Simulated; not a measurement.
Debugging an equation of state with a fit of Bi, space group R-3m (the Python package of the program (0.2.0)).

`bi_eos.py`
```python
'''Bulk modulus of Bi from an E(V) curve.'''

import dft as az
import numpy as np
from scipy.optimize import curve_fit

VECTORS = np.array([
    [2.2675, 1.309142, 3.938],
    [-2.2675, 1.309142, 3.938],
    [0.0, -2.618283, 3.938],
])
SITES = [
    ('Bi', [0.234, 0.234, 0.234]),
    ('Bi', [0.766, 0.766, 0.766]),
]


def on_lattice(cell):
    crystal = az.Crystal(lattice=az.Lattice.of(cell))
    for symbol, position in SITES:
        crystal = crystal.atom(symbol, position)
    return crystal

def vinet(v, e0, v0, b0, b1):
    eta = (v / v0) ** (1 / 3)
    return e0 + 2 * b0 * v0 / (b1 - 1) ** 2 * (2 - (5 + 3 * b1 * (eta - 1) - 3 * eta) * np.exp(-1.5 * (b1 - 1) * (eta - 1)))


def main() -> None:
    # uniform scaling of the cell
    volumes, energies = [], []
    for scale in np.linspace(0.95, 1.07, 5):
        cell = VECTORS * scale ** (1 / 3)
        setup = (
            on_lattice(cell).calculation()
            .functional('pbe')
            .pseudopotentials('paw')
            .basis(550)
            .occupations('cold')
            .mixing('anderson', beta=1.9, ndim=1)
            .scf(max_iterations=95)
            .kpoints(8, 8, 8)
        )
        rep = setup.run().report
        volumes.append(abs(np.linalg.det(cell)) / len(SITES))
        energies.append(rep['free_energy_ev'] / len(SITES))
        print(f'V = {volumes[-1]:8.4f} A^3/atom  F = {energies[-1]:.5f} eV/atom')

    guess = (min(energies), volumes[int(np.argmin(energies))], 0.5, 4.5)
    (e0, v0, b0, b1), _ = curve_fit(vinet, np.array(volumes), np.array(energies), p0=guess, maxfev=20000)
    print(f'Vinet fit: V0 = {v0:.4f} A^3/atom, B0 = {160.21766 * b0:.1f} GPa, B1 = {b1:.2f}')
    print('largest residual', round(1000 * float(np.abs(vinet(np.array(volumes), e0, v0, b0, b1) - energies).max()), 3), 'meV/atom')


if __name__ == '__main__':
    main()
```

```console
$ python bi_eos.py
Traceback (most recent call last):
  File "bi_eos.py", line 56, in <module>
    main()
    ~~~~^^
  File "bi_eos.py", line 44, in main
    rep = setup.run().report
          ~~~~~~~~~^^
  ...
dft.RefusalError: invalid value for `scf.mixing.beta`: must be finite and in (0, 1]; got 1.9
$ echo $?
1
```
(Library frames cut from the traceback.)

What is wrong, and how is it mended?

The fault: the mixing step is too large. Mended:

```diff
--- before
+++ after
@@ -39,3 +39,2 @@
             .occupations('cold')
-            .mixing('anderson', beta=1.9, ndim=1)
             .scf(max_iterations=95)
```

The mended script runs so:

Output of `python bi_eos.py`:
```text
V =  33.3161 A^3/atom  F = -12396.50585 eV/atom
V =  34.3682 A^3/atom  F = -12396.53354 eV/atom
V =  35.4203 A^3/atom  F = -12396.54959 eV/atom
V =  36.4724 A^3/atom  F = -12396.55577 eV/atom
V =  37.5245 A^3/atom  F = -12396.55354 eV/atom
Vinet fit: V0 = 36.6949 A^3/atom, B0 = 43.0 GPa, B1 = 4.71
largest residual 0.002 meV/atom
```

Caveats:
- Absolute energies stand on the zero of these potentials, so only differences at equal settings mean something.
- Shape and fractional positions are held along the curve, so the bulk modulus is an upper value where they are free to relax.
- The mesh is modest for a metal, so energies can be off by several to tens of meV an atom and pressures by half a GPa or more; differences at equal mesh fare better.
- Of the deposited cell: the entry's cell lengths or inner coordinates differ somewhat from later room-temperature determinations.
- Spin-orbit coupling, which matters for elements this heavy, is left out.
- It ran for 20 s on 1 thread of Intel(R) Xeon(R) Processor @ 2.30GHz, on a shared host, peak memory 0.64 GiB.
